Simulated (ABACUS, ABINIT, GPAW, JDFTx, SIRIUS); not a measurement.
## MnI2: net moment per atom by level of theory

Symmetry: P-3m1, No. 164, trigonal system. The conventional cell has a = 4.160 Å, b = 4.160 Å, c = 6.820 Å, α = 90.00°, β = 90.00°, γ = 120.00°. I (site symmetry 3m) has 3 Mn at 2.95 Å as nearest neighbours. Mn (site symmetry -3m) has 6 I at 2.95 Å as nearest neighbours.

```csv
rung,level,program and potentials,cutoff (eV),k mesh,task,core time,chip,net moment per atom (μB),notes
GGA,PBEsol,"ABACUS, PseudoDojo NC SR 0.4.1 PBEsol standard, plane waves",1320,7 × 7 × 4,single point,-,Intel Xeon 6975P-C Granite Rapids,1.67,-
GGA + U (2 eV),PBEsol+U (Mn d U = 2 eV),"GPAW, PAW data sets generated for this functional",600,6 × 6 × 3,band structure,3.9 min,Arm Neoverse V1,1.67,-
GGA + U (3 eV),PBEsol+U (Mn d U = 3 eV),"GPAW, PAW data sets generated for this functional",600,6 × 6 × 3,band structure,4 min,Arm Neoverse V1,1.67,-
LDA,LDA,"GPAW, the program's PAW data sets (release 1.2.1) made for this functional",600,5 × 5 × 3,band structure,4.3 min,Arm Neoverse V2,1.67,-
GGA,PBEsol,"JDFTx, PseudoDojo-SR-PBEsol-0.4.1-standard with smoothed tails",1306,7 × 7 × 4,single point,-,Intel Xeon 6975P-C Granite Rapids,1.67,-
LDA,LDA,"ABINIT, JTH PAW LDA v2.0",707,7 × 7 × 4,band structure,-,Arm Neoverse V2,1.67,-
GGA,PBEsol,"SIRIUS, PseudoDojo 0.4.1 PBEsol standard (scalar relativistic)",1307,7 × 7 × 4,single point,-,Arm Neoverse V1,1.67,-
LDA,LDA,"GPAW, the program's PAW data sets (release 1.2.1) made for this functional",450,6 × 6 × 3,dielectric tensor,17 min,Arm Neoverse V2,1.67,-
```

Times are single runs on shared hosts and different chips, so they are rough; meshes, cutoffs and the tasks' sizes weigh on the time. All rows: collinear spin, ferromagnetic start. The cell comes from a database and isn't always the measured one. Meshes differ between rows, which moves values too. Meshes are those of the run's cell of 3 atoms unless a note names another. A magnetic state is the one that its parallel start led to; the crystal's real order can differ. Runs on faulty files, with rough fits or with known faults for this quantity aren't shown. PBE isn't shown for this crystal. No row holds spin-orbit coupling.

By rung: LDA 1.67; GGA 1.67; GGA + U (2 eV) 1.67; GGA + U (3 eV) 1.67 (μB).
